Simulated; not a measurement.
TaSeS, 3 atoms in the cell. The structure is trigonal, space group P3m1 (No. 156). Conventional cell: a = 3.433 Å, b = 3.433 Å, c = 6.400 Å, α = 90.00°, β = 90.00°, γ = 120.00°. Around Ta (site symmetry 3m) lie 3 S at 2.49 Å and 3 Se at 2.62 Å. Se (site symmetry 3m) is surrounded by 3 Ta at 2.62 Å. S (site symmetry 3m) has 3 Ta at 2.49 Å as nearest neighbours. The cell comes from a database or a generator and needn't be the stable form of this composition.

| Quantity | Value |
| --- | --- |
| Program | unnamed code |
| Task | elastic constants |
| Functional | PBEsol |
| Potentials or basis | all-electron LAPW, scalar-relativistic |
| Cutoff | 289 eV (chosen from the basis error) |
| Basis error allowed | 0.002 eV/atom |
| k mesh | 7 × 7 × 3 |
| Occupations | fermi-dirac, width 0.05 eV |
| Spin | no spin polarisation |

Potentials or basis: all-electron LAPW, scalar-relativistic.

Launch:

```console
$ dft run input.yaml --threads 2 --pin off --max-ram 8192MiB --backend cpu --events-out ev --progress --plain --runs-dir out
```

Hardware: 2 threads of Arm Neoverse V1, with other jobs on the host.

Problem. Estimate the wall time of this run.

Solution. Run time: 11 min on 2 threads of Arm Neoverse V1, with other jobs on the host, peak memory 0.53 GiB. Counts: scf iterations 276, plane waves 737, k points 20, bands 49, ion steps 29.
